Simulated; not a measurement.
## WS2 with phosphorus replacing S: Gradients around a point defect

Defect: phosphorus replacing S, cell charge -1, 54 atoms; a supercell of WS2 (space group P6_3/mmc) built from an entry of the Crystallography Open Database (COD) (the entry's cell lengths or inner coordinates differ somewhat from later room-temperature determinations), with all atoms left at the host's positions.

Space group P3m1 (No. 156); a = 9.5400, c = 12.5000 Å, γ = 120.00°.

| site | Wyckoff | site symmetry | x | y | z |
| --- | --- | --- | --- | --- | --- |
| W1 | 1a | 3m. | 0.0000 | 0.0000 | 0.2500 |
| W2 | 6e | 1 | 0.0000 | 0.3333 | 0.2500 |
| W6 | 1b | 3m. | 0.3333 | 0.6667 | 0.2500 |
| W8 | 1c | 3m. | 0.6667 | 0.3333 | 0.2500 |
| W10 | 3d | .m. | 0.1111 | 0.8889 | 0.7500 |
| W12 | 3d | .m. | 0.1111 | 0.5556 | 0.7500 |
| W14 | 3d | .m. | 0.4444 | 0.2222 | 0.7500 |
| P | 1a | 3m. | 0.0000 | 0.0000 | 0.6250 |
| S20 | 6e | 1 | 0.0000 | 0.3333 | 0.6250 |
| S24 | 1b | 3m. | 0.3333 | 0.6667 | 0.6250 |
| S26 | 1c | 3m. | 0.6667 | 0.3333 | 0.6250 |
| S28 | 3d | .m. | 0.1111 | 0.8889 | 0.1250 |
| S30 | 3d | .m. | 0.1111 | 0.5556 | 0.1250 |
| S32 | 3d | .m. | 0.4444 | 0.2222 | 0.1250 |
| S37 | 1a | 3m. | 0.0000 | 0.0000 | 0.8750 |
| S38 | 6e | 1 | 0.0000 | 0.3333 | 0.8750 |
| S42 | 1b | 3m. | 0.3333 | 0.6667 | 0.8750 |
| S44 | 1c | 3m. | 0.6667 | 0.3333 | 0.8750 |
| S46 | 3d | .m. | 0.1111 | 0.8889 | 0.3750 |
| S48 | 3d | .m. | 0.1111 | 0.5556 | 0.3750 |
| S50 | 3d | .m. | 0.4444 | 0.2222 | 0.3750 |

One atom of each set is listed.

All values are calculated (DFT, PBE, plane waves and PAW, scalar-relativistic, 420 eV cutoff, Γ-centred 3×3×2 k-points, Fermi–Dirac smearing 0.01 eV, cell charge -1), not measured.

V_zz is the principal component of the electric field gradient with the largest magnitude, η = (V_xx − V_yy)/V_zz and C_Q = eQV_zz/h.

Moments used: Q(33S) = -69.40 mb. A dash for C_Q marks nuclei without such a moment.

The last gradient column comes from a run on the pure host: its own cell of 6 atoms at the same lattice, PBE, 12×12×3 k-points, atoms as given. Small differences can come from the two k-meshes.

**Question.** List the sites by distance from the defect with their parameters.

**Answer.** The run is not spin-polarised.

```json
{"site": "P", "atoms alike": "1", "distance (Å)": "0.00", "to the next image (Å)": "9.54", "V_zz (10²¹ V/m²)": "-5.88", "η": "0.00", "C_Q (MHz)": "–", "V_zz (η) in the pure host": "S -4.71 (0.00)"}
{"site": "W10", "atoms alike": "3", "distance (Å)": "2.41", "to the next image (Å)": "8.15", "V_zz (10²¹ V/m²)": "-21.9", "η": "0.00", "C_Q (MHz)": "–", "V_zz (η) in the pure host": "-17.91 (0.00)"}
{"site": "S37", "atoms alike": "1", "distance (Å)": "3.12", "to the next image (Å)": "9.38", "V_zz (10²¹ V/m²)": "-4.85", "η": "0.00", "C_Q (MHz)": "8.14", "V_zz (η) in the pure host": "-4.71 (0.00)"}
{"site": "S20", "atoms alike": "6", "distance (Å)": "3.18", "to the next image (Å)": "6.36", "V_zz (10²¹ V/m²)": "-4.64", "η": "0.13", "C_Q (MHz)": "7.78", "V_zz (η) in the pure host": "-4.71 (0.00)"}
{"site": "S46", "atoms alike": "3", "distance (Å)": "3.62", "to the next image (Å)": "8.59", "V_zz (10²¹ V/m²)": "-4.73", "η": "0.00", "C_Q (MHz)": "7.94", "V_zz (η) in the pure host": "-4.71 (0.00)"}
{"site": "W14", "atoms alike": "3", "distance (Å)": "3.99", "to the next image (Å)": "6.80", "V_zz (10²¹ V/m²)": "-16.93", "η": "0.12", "C_Q (MHz)": "–", "V_zz (η) in the pure host": "-17.91 (0.00)"}
{"site": "S38", "atoms alike": "6", "distance (Å)": "4.46", "to the next image (Å)": "7.09", "V_zz (10²¹ V/m²)": "-4.33", "η": "0.24", "C_Q (MHz)": "7.27", "V_zz (η) in the pure host": "-4.71 (0.00)"}
{"site": "W1", "atoms alike": "1", "distance (Å)": "4.69", "to the next image (Å)": "7.81", "V_zz (10²¹ V/m²)": "-18.36", "η": "0.00", "C_Q (MHz)": "–", "V_zz (η) in the pure host": "-17.91 (0.00)"}
{"site": "S50", "atoms alike": "3", "distance (Å)": "4.82", "to the next image (Å)": "7.32", "V_zz (10²¹ V/m²)": "-4.81", "η": "0.01", "C_Q (MHz)": "8.07", "V_zz (η) in the pure host": "-4.71 (0.00)"}
{"site": "W12", "atoms alike": "3", "distance (Å)": "5.10", "to the next image (Å)": "5.10", "V_zz (10²¹ V/m²)": "-17.15", "η": "0.19", "C_Q (MHz)": "–", "V_zz (η) in the pure host": "-17.91 (0.00)"}
{"site": "W6", "atoms alike": "1", "distance (Å)": "7.23", "to the next image (Å)": "7.23", "V_zz (10²¹ V/m²)": "-18.02", "η": "0.00", "C_Q (MHz)": "–", "V_zz (η) in the pure host": "-17.91 (0.00)"}
{"site": "S30", "atoms alike": "3", "distance (Å)": "7.92", "to the next image (Å)": "7.92", "V_zz (10²¹ V/m²)": "-4.78", "η": "0.00", "C_Q (MHz)": "8.02", "V_zz (η) in the pure host": "-4.71 (0.00)"}
```

The nearest sites are listed, then the nearest (where missing) and the farthest of each element, and those where the tensor moves most: 12 of 21 sites, with |V_zz| up to 18.08 on the others.

Against the pure host, among the host's own atoms, the gradient tensor moves most on W10 at 2.41 Å, by 10.09 along its most changed direction (V_zz from -17.91 to -21.9); on S30, the farthest listed (7.92 Å), it moves by 0.07.

The impurity has 3 W at 2.41 Å.

The defect repeats with the cell of 54 atoms, so it feels its images. W12, W6 and S30 lie about as near to a second image as to the first, so V_zz and η there (zeros too) aren't those beside a lone defect. A uniform background compensates the cell's charge. Without spin–orbit coupling the gradients at and beside W can be off by some per cent, at some sites by more. The neighbours have not yet relaxed around the defect (largest force 1.1 eV/Å), and relaxing can change the values around it severalfold.

Cost: of two timed runs behind this (inputs of 6 to 54 atoms), the shorter took 55 s of wall time and the longer 99 s, on 1 to 4 threads of Arm Neoverse N1 or Arm Neoverse V2. Launch command of the longer: `dft run input.yaml --threads 4 --pin off --max-ram 8192MiB --backend cpu --events-out ev --progress --plain --runs-dir out`. The machines were shared, and the program was a development build.
